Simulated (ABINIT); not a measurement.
Crystal: BP.

```
P B
1.0
     3.18832    0.00000    0.00000
    -1.59416    2.76116    0.00000
     0.00000    0.00000    5.29007
P B
2 2
Direct
  0.33333 0.66667 0.37459
  0.66667 0.33333 0.87459
  0.33333 0.66667 0.00041
  0.66667 0.33333 0.50041
```

Measurements of this composition are mostly on another form, of space group No. 216.

| Property | Result |
| --- | --- |
| Program | ABINIT 10.8.3 (patched build) |
| Task | single point |
| Functional | PBE |
| Potentials or basis | JTH PAW PBE v2.0 |
| Cutoff | 544 eV |
| k mesh | 10 × 10 × 5 |
| Occupations | fermi-dirac, width 0.05 eV |
| Spin | no spin polarisation |

On this cell: pressure 1.5 GPa; largest force 0.007 eV/Å; band gap on the k mesh 1.17 eV, indirect (least direct gap 2.74 eV).

The same run follows on a disturbed copy (atoms moved at random, drawn with an rms of 0.05 Å):

```
CELL_PARAMETERS angstrom
3.18832 0.00000 0.00000
-1.59416 2.76116 0.00000
0.00000 0.00000 5.29007
ATOMIC_POSITIONS crystal
P 0.32402 0.66272 0.37485
P 0.66348 0.33702 0.88026
B 0.32937 0.66550 0.00732
B 0.67189 0.33447 0.50038
```

**Question.** What does the disturbed cell give?

**Answer.** The energy moves by +7.8 meV/atom; pressure 1.7 GPa; largest force 0.897 eV/Å; band gap on the k mesh 0.99 eV, indirect (least direct gap 2.46 eV).

Forces on the atoms (eV/Å):
```
P    0.713  0.292  0.459
P    0.150 -0.246 -0.357
B   -0.127  0.210 -0.477
B   -0.736 -0.256  0.376
```

Stress tensor (GPa, compression positive):
```
 2.33  0.78 -0.91
 0.78  1.03 -0.08
-0.91 -0.08  1.86
```

Caveats: an odd mesh through Γ misses points on the zone boundary, where band edges often lie.

Time and hardware: of two timed runs behind this (PBE single point; inputs of 4 atoms), the shorter took 18 s of wall time and the longer 1.7 min, on one thread of Arm Neoverse V2. Launch command: `abinit run.abi > log 2>&1`. The hosts were shared, so the times are rough.
